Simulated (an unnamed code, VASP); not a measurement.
## PC63 (substitutional P in diamond) in two plane-wave programs

Wanted: the spread between two codes on one cell, functional and k mesh. Of the first pair: The structure shown is the start of the unnamed-code relaxation below; VASP solves that cell, so the two are compared at the walk's first step.

Method: plane waves, with VASP 6.6.1 beside it; PBE, in the unnamed code.

## 1. Set-up

The cell holds 64 atoms: 63 C and 1 P. Its edges and angles: a = 7.143 Å, b = 7.143 Å, c = 7.143 Å, α = 90.0°, β = 90.0°, γ = 90.0°. It derives from C (C (Fd-3m)). Nearest the centre at fractional (0.375, 0.375, 0.375): P64 at 0.05 Å, C41 at 1.51 Å, C48 at 1.52 Å, C4 at 1.53 Å, C26 at 1.54 Å, C37 at 2.48 Å, C45 at 2.48 Å, C30 at 2.49 Å. The cell carries charge +1.

## 2. The unnamed code: relaxation, PBE

The unnamed code runs on its default PAW (the set named soft_2) files.

The two programs are compared at the cell with which this relaxation starts, whose forces are those of its first step.

Input file input.yaml:

```yaml
relax:
  f_tol: 0.02
  max_steps: 80
  random_displacement: { amplitude: 0.05, seed: 626 }
crystal:
  lattice:
    - [7.14316351, 0.0, 0.0]
    - [0.0, 7.14316351, 0.0]
    - [0.0, 0.0, 7.14316351]
  atoms:
    - { symbol: C, position: [0.0, 0.0, 0.25] }
    - { symbol: C, position: [0.0, 0.25, 0.0] }
    - { symbol: C, position: [0.25, 0.0, 0.0] }
    - { symbol: C, position: [0.25, 0.25, 0.25] }
    - { symbol: C, position: [0.125, 0.125, 0.375] }
    - { symbol: C, position: [0.125, 0.375, 0.125] }
    - { symbol: C, position: [0.375, 0.125, 0.125] }
    - { symbol: P, position: [0.375, 0.375, 0.375] }
    - { symbol: C, position: [0.0, 0.0, 0.75] }
    - { symbol: C, position: [0.0, 0.25, 0.5] }
    - { symbol: C, position: [0.25, 0.0, 0.5] }
    - { symbol: C, position: [0.25, 0.25, 0.75] }
    - { symbol: C, position: [0.125, 0.125, 0.875] }
    - { symbol: C, position: [0.125, 0.375, 0.625] }
    - { symbol: C, position: [0.375, 0.125, 0.625] }
    - { symbol: C, position: [0.375, 0.375, 0.875] }
    - { symbol: C, position: [0.0, 0.5, 0.25] }
    - { symbol: C, position: [0.0, 0.75, 0.0] }
    - { symbol: C, position: [0.25, 0.5, 0.0] }
    - { symbol: C, position: [0.25, 0.75, 0.25] }
    - { symbol: C, position: [0.125, 0.625, 0.375] }
    - { symbol: C, position: [0.125, 0.875, 0.125] }
    - { symbol: C, position: [0.375, 0.625, 0.125] }
    - { symbol: C, position: [0.375, 0.875, 0.375] }
    - { symbol: C, position: [0.0, 0.5, 0.75] }
    - { symbol: C, position: [0.0, 0.75, 0.5] }
    - { symbol: C, position: [0.25, 0.5, 0.5] }
    - { symbol: C, position: [0.25, 0.75, 0.75] }
    - { symbol: C, position: [0.125, 0.625, 0.875] }
    - { symbol: C, position: [0.125, 0.875, 0.625] }
    - { symbol: C, position: [0.375, 0.625, 0.625] }
    - { symbol: C, position: [0.375, 0.875, 0.875] }
    - { symbol: C, position: [0.5, 0.0, 0.25] }
    - { symbol: C, position: [0.5, 0.25, 0.0] }
    - { symbol: C, position: [0.75, 0.0, 0.0] }
    - { symbol: C, position: [0.75, 0.25, 0.25] }
    - { symbol: C, position: [0.625, 0.125, 0.375] }
    - { symbol: C, position: [0.625, 0.375, 0.125] }
    - { symbol: C, position: [0.875, 0.125, 0.125] }
    - { symbol: C, position: [0.875, 0.375, 0.375] }
    - { symbol: C, position: [0.5, 0.0, 0.75] }
    - { symbol: C, position: [0.5, 0.25, 0.5] }
    - { symbol: C, position: [0.75, 0.0, 0.5] }
    - { symbol: C, position: [0.75, 0.25, 0.75] }
    - { symbol: C, position: [0.625, 0.125, 0.875] }
    - { symbol: C, position: [0.625, 0.375, 0.625] }
    - { symbol: C, position: [0.875, 0.125, 0.625] }
    - { symbol: C, position: [0.875, 0.375, 0.875] }
    - { symbol: C, position: [0.5, 0.5, 0.25] }
    - { symbol: C, position: [0.5, 0.75, 0.0] }
    - { symbol: C, position: [0.75, 0.5, 0.0] }
    - { symbol: C, position: [0.75, 0.75, 0.25] }
    - { symbol: C, position: [0.625, 0.625, 0.375] }
    - { symbol: C, position: [0.625, 0.875, 0.125] }
    - { symbol: C, position: [0.875, 0.625, 0.125] }
    - { symbol: C, position: [0.875, 0.875, 0.375] }
    - { symbol: C, position: [0.5, 0.5, 0.75] }
    - { symbol: C, position: [0.5, 0.75, 0.5] }
    - { symbol: C, position: [0.75, 0.5, 0.5] }
    - { symbol: C, position: [0.75, 0.75, 0.75] }
    - { symbol: C, position: [0.625, 0.625, 0.875] }
    - { symbol: C, position: [0.625, 0.875, 0.625] }
    - { symbol: C, position: [0.875, 0.625, 0.625] }
    - { symbol: C, position: [0.875, 0.875, 0.875] }
  host:
    repeats: [2, 2, 2]
    atoms:
      - { symbol: C, position: [0.0, 0.0, 0.5] }
      - { symbol: C, position: [0.0, 0.5, 0.0] }
      # ... 6 more atoms of the perfect host
total_charge: 1
basis:
  ecutwfc: 420
  xc_grid: 2
hamiltonian:
  xc: pbe
kpoints:
  mp_grid: { grid: [1, 1, 1] }
scf:
  occupations: { method: fermi_dirac, width: 0.01 }
  max_iter: 120
output:
  forces: true
  charged_corrections:
    epsilon: 5.85
    static_epsilon: 5.85
    defect_position: [0.375, 0.375, 0.375]
  eigenvalues: true
checkpoint:
  write: "../relax0.run"
  compress: false
  write_wavefunctions: true
  write_every: 100000
```

Run with:

```sh
$ dft run input.yaml --threads 2 --pin off --max-ram 3768MiB --backend cpu --events-out ev --progress --plain --runs-dir out
```

Numbers of over 12 decimals in the logs are rounded to 6 here.

The program printed:

```text
Engine: dft, x86_64-unknown-linux-gnu
Pseudopotentials: kind: paw
Pseudopotential: C, paw, valence charge 4, recommended cutoff 420 eV (normal), C.paw
Pseudopotential: P, paw, valence charge 5, recommended cutoff 420 eV (normal), P.paw
Functional definition: PBE
  parameter kappa = 0.804
  parameter beta = 0.066725
  exchange = pbe_x(kappa = kappa, mu = beta*pi^2/3)
  correlation = pbe_c(beta = beta)
Crystal: 64 atoms, lattice volume = 364.478 Å³
Basis set: ecut = 420 eV, 7123 PW (Γ), exchange–correlation on 96×96×96 points (8 copies of the dense FFT grid, shifted against one another)
Bands: 192, of which v1, the nominal top of the filled ones, is band 128 counted from 1 (127 counted from 0)
Symmetry: 1 space group operations
k-points: 1
Non-local potential: C, projectors of the file, l = 0: 2, l = 1: 2, l = 2: 1
Non-local potential: P, projectors of the file, l = 0: 2, l = 1: 2, l = 2: 2
PAW form: soft (Blöchl's): semilocal exchange-correlation on the pseudo side does not see the compensation charge
PAW one-centre angular grid: C, 110 points (default); XC on 64 Gauss nodes
PAW one-centre angular grid: P, 110 points (default); XC on 64 Gauss nodes
Initial density: superposition of atomic densities (neutral atoms scaled as one to the charged cell's electrons: chi_scale 0, normalization atom), corrected by the library's trained network
Initial wavefunctions: pseudopotential atomic-orbital guess
Functional: x = pbe(κ = 0.804, μ = 0.219515), c = pbe(β = 0.066725)
SCF iter   1: F=—  HF=-16554.318207 eV  |F-HF|=—  |Δ(HF+E_count)|=         —  Δρ=8.53e-3  dr2=5.14e-1  ethr=1.77e-3  ⟨swp⟩=6.0  Hψ=859  notcnv=0  defer=27
preconditioner: auto → Resta (q_TF=auto, 2.572 Å⁻¹)  ε∞=4.4  [insulator: Δε(μ)=3.582 eV  Ē_g=16.959 eV  σ=0.010 eV  W_gap=1.00  n_scr=92 (ndim 8)  ℏωp=31.1 eV  f_vac=0.000  D(μ)=0.00/eV (n_scr^D=0)  ε∞_Penn≈4.4]
SCF iter   2: F=—  HF=-16554.196711 eV  |F-HF|=—  |Δ(HF+E_count)|=   1.21e-1  Δρ=4.63e-3  dr2=8.61e-2  ethr=2.01e-4  ⟨swp⟩=2.0  Hψ=267  notcnv=0  defer=59
SCF iter   3: F=—  HF=-16554.169178 eV  |F-HF|=—  |Δ(HF+E_count)|=   2.75e-2  Δρ=1.15e-3  dr2=3.83e-3  ethr=3.36e-5  ⟨swp⟩=3.0  Hψ=240  notcnv=0  defer=59
SCF iter   4: F=—  HF=-16554.169234 eV  |F-HF|=—  |Δ(HF+E_count)|=   5.59e-5  Δρ=2.86e-4  dr2=2.02e-4  ethr=1.49e-6  ⟨swp⟩=2.0  Hψ=324  notcnv=0  defer=59
SCF iter   5: F=—  HF=-16554.169251 eV  |F-HF|=—  |Δ(HF+E_count)|=   1.65e-5  Δρ=8.88e-5  dr2=1.82e-5  ethr=7.90e-8  ⟨swp⟩=2.0  Hψ=261  notcnv=0  defer=59
SCF iter   6: F=-16554.169260 eV  HF=-16554.169260 eV  |F-HF|=7.77e-8  |Δ(HF+E_count)|=   9.18e-6  Δρ=2.27e-5  dr2=1.26e-6  ethr=3.91e-9  ⟨swp⟩=21.0  Hψ=1253  notcnv=0
SCF 1 converged in 6 iterations: F = -16554.169260 eV  dr2 = 1.26e-6
  greatest PAW one-centre occupation: 0.845 electrons in one spin orbital (limit 2), on the P atom at site 7 (counted from 0), in its partial waves of l = 0
relax step   1: F+E_penalty+E_count = -16554.16925995 eV  Δ(F+E_penalty+E_count) = +0.000e0 eV  max|allowed force component| = 8.743e0 eV/Å  Δτ_max = 0.0000 Å  (6 SCF iters, dr2 threshold 1.00e-5 eV, accepted)
Initial density: handed on by an earlier stage of this run
Initial wavefunctions: those handed on with the density
iter 1 solved again at ethr=4.39e-4 eV; its pass at ethr=3.10e-3 eV (dr2=1.12e0 eV) is discarded
SCF iter   1: F=—  HF=-16560.328967 eV  |F-HF|=—  |Δ(HF+E_count)|=         —  Δρ=1.89e-2  dr2=1.11e0  ethr=4.39e-4  ⟨swp⟩=1.0  Hψ=818  notcnv=0  defer=59
preconditioner: auto → Resta (q_TF=auto, 2.572 Å⁻¹)  ε∞=4.3  [insulator: Δε(μ)=3.918 eV  Ē_g=17.031 eV  σ=0.010 eV  W_gap=1.00  n_scr=92 (ndim 8)  ℏωp=31.1 eV  f_vac=0.000  D(μ)=0.00/eV (n_scr^D=0)  ε∞_Penn≈4.3]
SCF iter   2: F=—  HF=-16560.070273 eV  |F-HF|=—  |Δ(HF+E_count)|=   2.59e-1  Δρ=9.05e-3  dr2=1.94e-1  ethr=4.35e-4  ⟨swp⟩=2.0  Hψ=210  notcnv=0  defer=59
SCF iter   3: F=—  HF=-16560.024054 eV  |F-HF|=—  |Δ(HF+E_count)|=   4.62e-2  Δρ=1.29e-3  dr2=3.21e-3  ethr=7.56e-5  ⟨swp⟩=3.0  Hψ=264  notcnv=0  defer=59
SCF iter   4: F=—  HF=-16560.025444 eV  |F-HF|=—  |Δ(HF+E_count)|=   1.39e-3  Δρ=3.34e-4  dr2=2.88e-4  ethr=1.25e-6  ⟨swp⟩=2.0  Hψ=322  notcnv=0  defer=59
SCF iter   5: F=-16560.025471 eV  HF=-16560.025468 eV  |F-HF|=2.33e-6  |Δ(HF+E_count)|=   2.44e-5  Δρ=7.93e-5  dr2=1.73e-5  ethr=3.91e-8  ⟨swp⟩=19.0  Hψ=1522  notcnv=0
SCF 2 converged in 5 iterations: F = -16560.025471 eV  dr2 = 1.73e-5
  greatest PAW one-centre occupation: 0.820 electrons in one spin orbital (limit 2), on the P atom at site 7 (counted from 0), in its partial waves of l = 0
relax step   2: F+E_penalty+E_count = -16560.02547077 eV  Δ(F+E_penalty+E_count) = -5.856e0 eV  max|allowed force component| = 3.764e0 eV/Å  Δτ_max = 0.0987 Å  (5 SCF iters, dr2 threshold 1.00e-4 eV, accepted)
[...]
atom  47  C     -0.00036404    -0.00102159     0.00158477
  atom  48  C     -0.00028244    -0.00128118     0.00062302
  atom  49  C      0.00208845     0.00416171    -0.00684855
  atom  50  C     -0.00111921     0.00403865    -0.00230289
  atom  51  C      0.00270037    -0.00218229    -0.00086223
  atom  52  C      0.00124629     0.00016869     0.00113402
  atom  53  C      0.00387088     0.00372680    -0.00304585
  atom  54  C      0.00242988     0.00018968    -0.00181718
  atom  55  C     -0.00007521     0.00168931    -0.00249105
  atom  56  C     -0.00042604     0.00044926     0.00117065
  atom  57  C      0.00200089     0.00246750    -0.00152633
  atom  58  C      0.00169857    -0.00095399     0.00042320
  atom  59  C     -0.00086705     0.00069838     0.00262895
  atom  60  C      0.00068506     0.00024639     0.00261236
  atom  61  C      0.00075585     0.00133797     0.00133577
  atom  62  C      0.00276077    -0.00020161     0.00184764
  atom  63  C      0.00016194     0.00329210     0.00198884
  atom  64  C     -0.00052755    -0.00015359    -0.00057675
  max |Σ_I F_I| component: 9.03e-6 eV/Å
--- Charged-cell corrections in eV (Makov–Payne, q = +1.000 e, ε = 5.850) ---
  F (periodic)     = -16561.502892  (uncorrected; the corrections below are reported, never added to it)
  E_corr1          = +0.488855  (monopole, q²α_M/2εL)
  F Makov-Payne    = -16561.014037  (F + E_corr1; no measured alignment; for a localised charge, not one spread in a band: unchecked)
  no potential alignment in this run, which stands beside a crystal: run the host's input off dft write-host-input, and read the two finished runs by dft place-levels (neither reads a slab, a wire or a sheet, whose cell leaves a vacuum)
--- Band table (eV) ---
  k-point 0: bands = [... 124 lower, 10.8955, 13.5725, 13.5725, 13.5726, 17.4501, 17.4503, 17.4504, 17.8581, ... 60 higher]
--- Relaxed structure (5 steps of the walk, 5 accepted, 0 SCFs on fresh bases) ---
  F+E_penalty+E_count = -16561.50289247 eV   max|allowed force component| = 7.051e-3 eV/Å
  atoms:
    - { symbol: C, position: [-0.00160388, -0.00102186, 0.249196] }
    - { symbol: C, position: [-0.00161494, 0.250818, -0.00266698] }
    - { symbol: C, position: [0.250243, -0.00102741, -0.00265378] }
    - { symbol: C, position: [0.238049, 0.238633, 0.236990] }
    - { symbol: C, position: [0.121283, 0.121867, 0.373767] }
    - { symbol: C, position: [0.121266, 0.375384, 0.120221] }
    - { symbol: C, position: [0.374811, 0.121853, 0.120233] }
    - { symbol: P, position: [0.375233, 0.375818, 0.374203] }
    - { symbol: C, position: [0.000234703, 0.000802862, 0.749201] }
    - { symbol: C, position: [-0.000772196, 0.250683, 0.499332] }
    - { symbol: C, position: [0.250103, -0.000199003, 0.499331] }
    - { symbol: C, position: [0.250105, 0.250681, 0.750204] }
    - { symbol: C, position: [0.124852, 0.125427, 0.873887] }
    - { symbol: C, position: [0.121272, 0.376250, 0.628162] }
    - { symbol: C, position: [0.375670, 0.121844, 0.628163] }
    - { symbol: C, position: [0.375233, 0.375814, 0.874200] }
    - { symbol: C, position: [-0.000773485, 0.500954, 0.249062] }
    - { symbol: C, position: [0.000225233, 0.750830, -0.000814822] }
    - { symbol: C, position: [0.250090, 0.500950, -0.00181831] }
    - { symbol: C, position: [0.250097, 0.751835, 0.249056] }
    - { symbol: C, position: [0.121277, 0.629788, 0.374624] }
    - { symbol: C, position: [0.124845, 0.875524, 0.123801] }
    - { symbol: C, position: [0.375657, 0.629773, 0.120238] }
    - { symbol: C, position: [0.375236, 0.875819, 0.374198] }
    - { symbol: C, position: [-0.00160903, 0.500818, 0.751045] }
[...]
- { symbol: C, position: [0.500371, 0.500949, 0.750210] }
    - { symbol: C, position: [0.500372, 0.751834, 0.499338] }
    - { symbol: C, position: [0.751249, 0.500957, 0.499322] }
    - { symbol: C, position: [0.750249, 0.750831, 0.749191] }
    - { symbol: C, position: [0.625632, 0.626212, 0.873887] }
    - { symbol: C, position: [0.625628, 0.875527, 0.624584] }
    - { symbol: C, position: [0.874940, 0.626204, 0.624581] }
    - { symbol: C, position: [0.875240, 0.875818, 0.874191] }
```

Run time: 17 s. Hardware: 2 threads of Intel Xeon Platinum 8259CL at 2.50GHz (Skylake/Cascade Lake), shared host; peak memory 0.56 GiB.

## 3. VASP: single point, PBE, start cell, pair 1

The same cell, functional, mesh and smearing now go to VASP, with its own data sets.

Lines of VASP's logs that name or quote its potential files are left out.

Input file INCAR:

```
SYSTEM = PC63
PREC = Accurate
ENCUT = 520
EDIFF = 1E-06
NELM = 120
ISMEAR = -1
SIGMA = 0.01
LREAL = Auto
ALGO = Normal
GGA = PE
NELECT = 256
NBANDS = 176
LORBIT = 11
LWAVE = .FALSE.
LCHARG = .FALSE.
ISIF = 2
LASPH = .TRUE.
GGA_COMPAT = .FALSE.
EFERMI = MIDGAP
NCORE = 2
```

Input file POSCAR:

```
PC63
1.0
    7.1431635104      0.0000000000      0.0000000000
    0.0000000000      7.1431635104      0.0000000000
    0.0000000000      0.0000000000      7.1431635104
C P
63 1
Direct
    0.0011135122      0.9979608475      0.2433972003
    0.9936535122      0.2488916847      0.0027366026
    0.2562301699      0.9973798724      0.9981788181
    0.2550927187      0.2523330171      0.2458027172
    0.1266161692      0.1228850493      0.3814738380
    0.1306041782      0.3718036128      0.1222847550
    0.3680495338      0.1257864248      0.1247384298
    0.0038022369      0.0043274944      0.7460236620
    0.0063861061      0.2500099567      0.5028659913
    0.2532702769      0.9941432112      0.5019997085
    0.2446925648      0.2518335185      0.7458209507
    0.1246229347      0.1315615971      0.8725918133
    0.1256632301      0.3819324584      0.6242951031
    0.3793490092      0.1304042668      0.6240645330
    0.3693173194      0.3710559049      0.8739290359
    0.0005216176      0.4970009429      0.2563031068
    0.0035033497      0.7554423180      0.0026652057
    0.2460621260      0.4947937976      0.0025268916
    0.2485172007      0.7562239045      0.2471609389
    0.1213343358      0.6207363157      0.3791688369
    0.1263587203      0.8814502133      0.1226452396
    0.3699761312      0.6295151992      0.1268356798
    0.3689292561      0.8778604873      0.3769901103
    0.0062076137      0.5029856862      0.7512437581
    0.0013456223      0.7558095222      0.4963347115
    0.2532271587      0.5050897960      0.4964397070
    0.2527557989      0.7470612975      0.7442758369
    0.1185228364      0.6258271974      0.8724784181
    0.1182457883      0.8735278131      0.6260993457
    0.3757598431      0.6243630002      0.6180708300
    0.3754715955      0.8752487593      0.8680205893
    0.5016256445      0.0062780307      0.2526342841
    0.5059156205      0.2532758766      0.9981915576
    0.7562265643      0.9981771382      0.9973728727
    0.7478903419      0.2452435811      0.2453179180
    0.6269412696      0.1255004171      0.3682935434
    0.6203887106      0.3752385055      0.1302607729
    0.8764836463      0.1244963802      0.1181778912
    0.8767714740      0.3683730599      0.3763933159
    0.4977195321      0.0058686883      0.7469416026
    0.4962166965      0.2493094268      0.4941515051
    0.7541784522      0.9953202807      0.4968956674
    0.7538344869      0.2556255358      0.7483734612
    0.6267162992      0.1225282046      0.8813197389
    0.6187005230      0.3754386969      0.6219800224
    0.8758452737      0.1311402152      0.6217474923
    0.8804268572      0.3791728967      0.8735395726
    0.5016089853      0.4933703386      0.2515664100
    0.4938999359      0.7532122136      0.0012108081
    0.7537289315      0.4983884234      0.9942997245
    0.7539691612      0.7537640700      0.2456327645
    0.6304756980      0.6256991029      0.3706961203
    0.6234729183      0.8683340359      0.1235070426
    0.8787301300      0.6305125164      0.1228333915
    0.8735296330      0.8817993583      0.3742242490
    0.4947785382      0.5044021455      0.7515336856
    0.4959927062      0.7463744869      0.5044489035
    0.7461226377      0.5054623200      0.5020312072
    0.7485931118      0.7551369911      0.7545418766
    0.6290788379      0.6217887906      0.8796953886
    0.6259709712      0.8779104651      0.6187085027
    0.8768974686      0.6191854622      0.6215960188
    0.8752704584      0.8773628086      0.8815833476
    0.3720773011      0.3735368785      0.3811896502
```

Input file KPOINTS:

```
Automatic mesh
0
Gamma
1 1 1
0 0 0
```

The projector-augmented-wave data sets are C and P (PBE family, release 64).

Run with:

```sh
$ mpirun -np 8 vasp_gam
```

The program printed:

```text
[banner, memory and clock lines left out]
running    8 mpi-ranks, on    1 nodes
[...]
LDA part: xc-table for (Slater+PW92), standard interpolation
 POSCAR, INCAR and KPOINTS ok, starting setup
[...]
entering main loop
       N       E                     dE             d eps       ncg     rms          rms(c)
DAV:   1     0.178199825337E+04    0.17820E+04   -0.15506E+05   352   0.151E+03
DAV:   2    -0.421252365261E+03   -0.22033E+04   -0.20398E+04   472   0.342E+02
DAV:   3    -0.590965999545E+03   -0.16971E+03   -0.16691E+03   440   0.906E+01
DAV:   4    -0.594935518530E+03   -0.39695E+01   -0.39472E+01   432   0.152E+01
DAV:   5    -0.595037709325E+03   -0.10219E+00   -0.10202E+00   440   0.216E+00BRMIX: very serious problems
 the old and the new charge density differ
 old charge density:   257.00000 new  256.00000
    0.373E+01
DAV:   6    -0.577928975784E+03    0.17109E+02   -0.13323E+01   416   0.812E+00    0.218E+01
DAV:   7    -0.572300586180E+03    0.56284E+01   -0.14285E+01   416   0.843E+00    0.487E+00
DAV:   8    -0.572328693866E+03   -0.28108E-01   -0.47076E-01   424   0.168E+00    0.119E+00
DAV:   9    -0.572329429352E+03   -0.73549E-03   -0.44467E-02   424   0.557E-01    0.356E-01
[...]
DAV:  13    -0.572330725628E+03   -0.13699E-04   -0.15071E-05   424   0.105E-02    0.178E-02
DAV:  14    -0.572330727303E+03   -0.16750E-05   -0.24717E-06   336   0.441E-03    0.694E-03
DAV:  15    -0.572330727529E+03   -0.22641E-06   -0.13841E-06   280   0.356E-03
   1 F= -.57233073E+03 E0= -.57233073E+03  d E =0.000000E+00
```

OUTCAR, selected parts (step 3):

```text
  Total       25.0540919     26.3259164     25.5879281     -3.7478221      1.7129089     -0.5015787
  in kB      110.1330013    115.7236987    112.4796430    -16.4747098      7.5296200     -2.2048442
  external PRESSURE =     112.7787810 kB  Pullay stress =       0.0000000 kB

 POSITION                                       TOTAL-FORCE (eV/Angst)
 -----------------------------------------------------------------------------------
      0.00795      7.12860      1.73863        -0.137508      2.199015      1.865411
      7.09783      1.77787      0.01955         2.788120      1.003788     -1.728889
      1.83029      7.12445      7.13015        -2.124401      1.755643     -0.715232
      1.82217      1.80246      1.75581        -6.965845     -6.244579     -4.483010
      0.90444      0.87779      2.72493         0.088908     -0.142587     -1.703826
      0.93293      2.65585      0.87350        -3.057963      0.587632      1.426734
      2.62904      0.89851      0.89103         3.876879     -0.558327     -0.772552
      0.02716      0.03091      5.32897        -1.638174     -0.409269      1.589408
      0.04562      1.78586      3.59205        -1.728634      0.498710     -0.897511
      1.80915      7.10133      3.58587        -1.477144      1.951066      0.398944
      1.74788      1.79889      5.32752         1.689398      0.523870      0.818978
      0.89020      0.93977      6.23307        -0.093369     -1.967373      0.007346
      0.89763      2.72821      4.45944         0.278676     -1.422740      0.519802
      2.70975      0.93150      4.45780        -2.160427     -2.040018      0.383821
[...]
-----------------------------------------------------------------------------------
    total drift:                               -0.038457     -0.027878      0.034344

  FREE ENERGIE OF THE ION-ELECTRON SYSTEM (eV)
  ---------------------------------------------------
  free  energy   TOTEN  =      -572.3307275289 eV

  energy  without entropy=     -572.3307275289  energy(sigma->0) =     -572.33072753

[... 2 further parts left out ...]
```

The run ends at a pressure of 11.28 GPa, with forces up to 14 eV/Å.

[end of part 1 of 2]

[Lines on the potential files, build, host, timing and source positions are cut from VASP's logs without a mark.]

[Logs are printed without paths, hosts, clocks, repeated set-up lines and the standing remarks that a program may print on its own settings, such as how far it seeks lower states.]

[Hosts, paths, dates, database ids (printed as entryN), source tags and the programs' standing remarks are cut or masked in the printed files.]

[VASP runs that did not converge can be left out without a line of their own.]
